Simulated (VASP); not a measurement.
# BeH2O2 (Behoite (deuterated)) (P2_12_12_1) in VASP: single point with PBE

Aim: the single point of BeH2O2 (Behoite (deuterated)) with PBE.

All numbers are computed with VASP 6.6.1; they aren't measurements. Logs are shortened: lines on timing, memory, paths and dates and some standing lists are left out, and cuts for length are marked.

### Step 1. The undisturbed crystal

Symmetry: P2_12_12_1, No. 19, orthorhombic system. The conventional cell has a = 4.536 Å, b = 4.632 Å, c = 7.038 Å, α = 90.00°, β = 90.00°, γ = 90.00°. Be (site symmetry 1) has 4 O at 1.63 to 1.64 Å as nearest neighbours. H (site symmetry 1) is surrounded by 1 O at 0.97 Å. H (site symmetry 1) is surrounded by 1 O at 0.96 Å. Around O (site symmetry 1) lie 1 H at 0.97 Å. O (site symmetry 1) is surrounded by 1 H at 0.96 Å.

### Step 2. Single point, PBE (ions relaxed at fixed cell)

INCAR reads:

```
PREC     = Accurate       # precision mode
ENCUT    = 520            # plane-wave cutoff, eV
EDIFF    = 1E-6           # SCF threshold, eV
ISMEAR   = -1             # smearing method
SIGMA    = 0.02           # smearing width, eV
LREAL    = Auto         
LASPH    = True           # aspherical terms in the spheres
NELM     = 100            # most SCF steps
ALGO     = Fast           # electronic algorithm
ISIF     = 2              # what is computed and relaxed
LWAVE    = False          # write WAVECAR
LCHARG   = True           # write CHGCAR
GGA      = PE             # functional
LELF     = True           # ELF
LVHAR    = True         
NBANDS   = 48             # bands
```

KPOINTS reads:

```
Automatic mesh
0
Gamma
  5 5 3
```

POSCAR reads:

```
BeH2O2
1.0
    4.5356000000      0.0000000000      0.0000000000
    0.0000000000      4.6317000000      0.0000000000
    0.0000000000      0.0000000000      7.0379000000
Be H O
4 8 8
Direct
    0.0426908797      0.6922762003      0.6260397394
    0.4573091203      0.3077237997      0.1260397394
    0.5426908797      0.8077237997      0.3739602606
    0.9573091203      0.1922762003      0.8739602606
    0.2762491433      0.0894421798      0.5787313030
    0.2237508567      0.9105578202      0.0787313030
    0.7762491433      0.4105578202      0.4212686970
    0.7237508567      0.5894421798      0.9212686970
    0.3526449785      0.4107565461      0.7847727938
    0.1473550215      0.5892434539      0.2847727938
    0.8526449785      0.0892434539      0.2152272062
    0.6473550215      0.9107565461      0.7152272062
    0.1713158476      0.1145781755      0.0565992546
    0.3286841524      0.8854218245      0.5565992546
    0.6713158476      0.3854218245      0.9434007454
    0.8286841524      0.6145781755      0.4434007454
    0.1557014283      0.3938287735      0.7257349609
    0.3442985717      0.6061712265      0.2257349609
    0.6557014283      0.1061712265      0.2742650391
    0.8442985717      0.8938287735      0.7742650391
```

Potentials or basis: VASP PAW PBE potentials, release 64 (Be, H, O).

Started as:

```sh
> cat potpaw_PBE.64/Be/POTCAR potpaw_PBE.64/H/POTCAR potpaw_PBE.64/O/POTCAR > POTCAR
> mpirun -np 1 vasp_std > vasp.out
```

OUTCAR:

```text
PREC = Accurate
   ENCUT = 520
   EDIFF = 1E-6
   ISMEAR = -1
   LREAL = Auto
   LASPH = True
   NELM = 100
   ISIF = 2
   GGA = PE

 ion  position               nearest neighbor table
   1  0.043  0.692  0.626-  17 1.63  14 1.65  16 1.65  20 1.66
   2  0.457  0.308  0.126-  18 1.63  13 1.65  15 1.65  19 1.66
   3  0.543  0.808  0.374-  19 1.63  16 1.65  14 1.65  18 1.66
   4  0.957  0.192  0.874-  20 1.63  15 1.65  13 1.65  17 1.66
   5  0.276  0.089  0.579-  14 0.99
   6  0.224  0.911  0.079-  13 0.99
   7  0.776  0.411  0.421-  16 0.99
   8  0.724  0.589  0.921-  15 0.99
   9  0.353  0.411  0.785-  17 0.99
  10  0.147  0.589  0.285-  18 0.99
  11  0.853  0.089  0.215-  19 0.99
  12  0.647  0.911  0.715-  20 0.99
  13  0.171  0.115  0.057-   6 0.99   2 1.65   4 1.65
  14  0.329  0.885  0.557-   5 0.99   1 1.65   3 1.65
  15  0.671  0.385  0.943-   8 0.99   4 1.65   2 1.65
  16  0.829  0.615  0.443-   7 0.99   3 1.65   1 1.65
  17  0.156  0.394  0.726-   9 0.99   1 1.63   4 1.66
  18  0.344  0.606  0.226-  10 0.99   2 1.63   3 1.66
  19  0.656  0.106  0.274-  11 0.99   3 1.63   2 1.66
  20  0.844  0.894  0.774-  12 0.99   4 1.63   1 1.66

  LATTYP: Found a simple orthorhombic cell.
 ALAT       =     4.5356000000
 B/A-ratio  =     1.0211879354
 C/A-ratio  =     1.5517020901

  Lattice vectors:

 A1 = (   4.5356000000,   0.0000000000,   0.0000000000)
 A2 = (   0.0000000000,   4.6317000000,   0.0000000000)
 A3 = (   0.0000000000,   0.0000000000,   7.0379000000)

Analysis of symmetry for initial positions (statically):
=====================================================================
 Subroutine PRICEL returns:
 Original cell was already a primitive cell.

 Routine SETGRP: Setting up the symmetry group for a
 simple orthorhombic supercell.

 Subroutine GETGRP returns: Found  4 space group operations
 (whereof  1 operations were pure point group operations)
 out of a pool of  8 trial point group operations.

The static configuration has the point symmetry C_1 .
 The point group associated with its full space group is D_2 .

Analysis of symmetry for dynamics (positions and initial velocities):
=====================================================================
 Subroutine PRICEL returns:
 Original cell was already a primitive cell.

 Routine SETGRP: Setting up the symmetry group for a
 simple orthorhombic supercell.
[... 138 lines left out ...]
   NSW    =      0    number of steps for IOM
   IBRION =     -1    ionic relax: 0-MD 1-quasi-New 2-CG
   NFREE  =      0    steps in history (QN), initial steepest desc. (CG)
   ISIF   =      2    stress and relaxation
   ISYM   =      2    0-nonsym 1-usesym 2-fastsym
   POTIM  = 0.5000    time-step for ionic-motion
   TEBEG  =    0.0;   TEEND  =   0.0 temperature during run
   PSTRESS=    0.0 pullay stress
   NELECT =      64.0000    total number of electrons
   NUPDOWN=      -1.0000    fix difference up-down
   EMIN   =  10.00;   EMAX   =-10.00  energy-range for DOS
   EFERMI =   0.00;   METHOD = LEGACY
   ISMEAR =    -1;   SIGMA  =   0.02  broadening in eV -4-tet -1-fermi 0-gaus
   EFERMI_NEDOS =   21; number of points for ismear=-14 and -15
   IALGO  =     68    algorithm
   IMIX   =      4    mixing-type and parameters
     AMIX     =   0.40;   BMIX     =  1.00
     AMIX_MAG =   1.60;   BMIX_MAG =  1.00
  volume/ion in A,a.u.               =       7.39        49.89
  Fermi-wavevector in a.u.,A,eV,Ry     =   1.238403  2.340243 20.866473  1.533643
  Thomas-Fermi vector in A             =   2.372930
   LORBIT       =      0    0 simple, 1 ext, 2 COOP (PROOUT), +10 PAW based schemes
   GGA     = PE    functional components
   LHFCALC =     F    Hartree Fock is set to
   AEXX    =    0.0000 exact exchange contribution
   IVDW    =     0    specifies the selected vdW correction
   LEPSILON=     F    determine dielectric tensor
   LRPA    =     F    only Hartree local field effects (RPA)
 non-spin polarized calculation
 RMM-DIIS sequential band-by-band and
  energy-cutoff  :      520.00
  volume of cell :      147.85
 maximum number of plane-waves:      3997
 NGX is ok and might be reduce to    36
   NGX = 17   NGY = 17   NGZ = 27

 number of electron      63.9999991 magnetization

 Free energy of the ion-electron system (eV)
  ---------------------------------------------------
  ext. energy  EPLUGINS =         0.00000000
  ---------------------------------------------------
  free energy    TOTEN  =      -116.32958132 eV

  energy without entropy =     -116.32958132  energy(sigma->0) =     -116.32958132

 E-fermi :   0.1115     XC(G=0):  -9.2236

 val. band max:       -0.3916901165   @ k =   0.0000   0.0000   0.0000
 cond. band min:       5.3228533456   @ k =   0.0000   0.0000   0.0000
 fundamental gap:      5.7145434621
 Fermi energy:         0.1115425540

 k-point     1 :       0.0000    0.0000    0.0000
  band No.  band energies     occupation
      1     -19.0145      2.00000
      2     -18.3261      2.00000
      3     -18.0896      2.00000
      4     -17.7008      2.00000
      5     -17.6637      2.00000
      6     -17.6397      2.00000
[... 835 lines left out ...]
     43      11.9033      0.00000
     44      12.1128      0.00000
 [bands above 44 left out]

------------------------ aborting loop because EDIFF is reached ----------------------------------------

  FORCE on cell =-STRESS in cart. coord.  units (eV):
  Direction    XX          YY          ZZ          XY          YZ          ZX
  --------------------------------------------------------------------------------------
  -------------------------------------------------------------------------------------
  Total        0.4047729      1.4076265      0.2551783      0.0000000      0.0000000      0.0000000
  in kB        4.3863545     15.2538599      2.7652605      0.0000000      0.0000000      0.0000000
  external PRESSURE =       7.4684916 kB  Pullay stress =       0.0000000 kB

 VOLUME and BASIS-vectors are now :
 -----------------------------------------------------------------------------
  energy-cutoff  :      520.00
  volume of cell :      147.85
      direct lattice vectors                 reciprocal lattice vectors
     4.535600000  0.000000000  0.000000000     0.220477996  0.000000000  0.000000000
     0.000000000  4.631700000  0.000000000     0.000000000  0.215903448  0.000000000
     0.000000000  0.000000000  7.037900000     0.000000000  0.000000000  0.142087839

 POSITION                                       TOTAL-FORCE (eV/Angst)
 -----------------------------------------------------------------------------------
      0.19363      3.20642      4.40601         0.001294     -0.011038      0.000372
      2.07417      1.42528      0.88706        -0.001294      0.011038      0.000372
      2.46143      3.74113      2.63189         0.001294      0.011038     -0.000372
      4.34197      0.89057      6.15084        -0.001294     -0.011038     -0.000372
      1.25296      0.41427      4.07305        -0.021748      0.093695      0.028340
      1.01484      4.21743      0.55410         0.021748     -0.093695      0.028340
[... 12 lines left out ...]
      2.97400      0.49175      1.93025        -0.061931      0.000049      0.035653
      3.82940      4.13995      5.44920         0.061931     -0.000049      0.035653
 -----------------------------------------------------------------------------------
    total drift:                               -0.000000      0.000000      0.000000

  FREE ENERGIE OF THE ION-ELECTRON SYSTEM (eV)
  ---------------------------------------------------
  free  energy   TOTEN  =      -116.3295813183 eV

  energy  without entropy=     -116.3295813183  energy(sigma->0) =     -116.32958132
```

Wall time 80 s (1 thread of Intel Xeon 6975P-C (Granite Rapids), shared host); peak memory 0.29 GiB.

Results:

```yaml
Free_energy: -116.3296 eV
Pressure: 0.7 GPa
Largest_force: 0.101 eV/Å
Band_gap_on_the_k_mesh: 5.71 eV, direct
```

Forces on the atoms (eV/Å):
```
Be   0.001 -0.011  0.000
Be  -0.001  0.011  0.000
Be   0.001  0.011  0.000
Be  -0.001 -0.011  0.000
H   -0.022  0.094  0.028
H    0.022 -0.094  0.028
H   -0.022 -0.094 -0.028
H    0.022  0.094 -0.028
H    0.093 -0.001  0.039
H   -0.093  0.001  0.039
H    0.093  0.001 -0.039
H   -0.093 -0.001 -0.039
O   -0.022  0.059 -0.018
O    0.022 -0.059 -0.018
O   -0.022 -0.059  0.018
O    0.022  0.059  0.018
O   -0.062  0.000 -0.036
O    0.062  0.000 -0.036
O   -0.062  0.000  0.036
O    0.062  0.000  0.036
```

Caveat: an odd mesh through Γ misses points on the zone boundary, where band edges often lie.
